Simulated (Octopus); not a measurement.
**Mo2C: single point with PBEsol**

The system is Mo2C.

```
Mo C
1.0
     3.05605    0.00000    0.00000
    -1.52802    2.64662    0.00000
     0.00000    0.00000    4.63896
Mo C
2 1
Direct
  0.66667 0.33333 0.75023
  0.33333 0.66667 0.24977
  0.00000 0.00000 0.50000
```

The cell comes from a database or a generator and needn't be the stable form of this composition.

| Item | Value |
| --- | --- |
| Program | Octopus 16.4 |
| Task | single point |
| Functional | PBEsol |
| Potentials or basis | pseudodojo_pbesol (PseudoDojo 0.4, PBEsol) |
| Grid spacing | 0.122 × 0.122 × 0.125 Å |
| k mesh | 10 × 10 × 6 |
| Occupations | fermi-dirac, width 0.05 eV |
| Spin | no spin polarisation |

| Item | Value |
| --- | --- |
| Largest force | 0.070 eV/Å |
| Band gap on the k mesh | none (metal or under the smearing width) |

Forces on the atoms (eV/Å):
```
Mo   0.000  0.000 -0.070
Mo   0.000  0.000  0.070
C    0.000  0.000  0.000
```

Levels at points of the mesh, in eV from the Fermi level:
| k point | band 13 | band 14 | band 15 | band 16 | band 17 | band 18 | band 19 | band 20 |
| --- | --- | --- | --- | --- | --- | --- | --- | --- |
| (0.00, 0.00, 0.00) | -2.47 | -1.27 | -1.23 | -1.23 | -1.04 | -1.04 | 0.57 | 0.57 |
| (0.00, 0.00, 0.50) | -2.63 | -2.07 | -2.07 | -2.01 | 0.75 | 0.75 | 1.34 | 1.34 |
| (0.50, 0.00, 0.00) | -4.82 | -2.66 | -1.24 | 1.17 | 2.01 | 2.52 | 2.59 | 2.86 |
| (0.50, 0.00, 0.50) | -3.63 | -1.82 | -1.45 | -0.38 | 0.71 | 1.54 | 2.06 | 2.62 |

Run time: 13 min on 1 thread of Arm Neoverse V1, on a shared host, peak memory 2.3 GiB.
